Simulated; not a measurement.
Crystal: Li2Se.

```
CELL_PARAMETERS angstrom
0.00000 3.00250 3.00250
3.00250 0.00000 3.00250
3.00250 3.00250 0.00000
ATOMIC_POSITIONS crystal
Se 0.00000 0.00000 0.00000
Li 0.75000 0.75000 0.75000
Li 0.25000 0.25000 0.25000
```

Base run:

- Program: an electronic-structure code
- Functional: r2SCAN
- Potentials or basis: all-electron LAPW, scalar-relativistic
- Cutoff: 150 eV (chosen from the basis error)
- Basis error allowed: 0.002 eV/atom
- k mesh: 8 × 8 × 8
- Occupations: fermi-dirac, width 0.05 eV
- Spin: no spin polarisation

Its results: band gap on the k mesh 3.49 eV, indirect (least direct gap 4.06 eV); pressure -0.3 GPa.

Task: The run is repeated on the same cell with these changes: functional from r2SCAN to PBEsol. What comes out?

Result: Band gap on the k mesh 2.84 eV, indirect (least direct gap 3.23 eV); pressure -1.0 GPa.

r2SCAN gives the wider gap, since meta-GGAs in the generalised Kohn-Sham scheme recover part of the derivative discontinuity.

Wall times with 3 atoms in the input: PBEsol band structure, 2.8 s; r2SCAN band structure, 3.6 s. They ran on 2 threads of Intel Xeon Platinum 8375C (Ice Lake). This isn't a like-for-like benchmark. The hosts were shared with other jobs. The program was a development build.
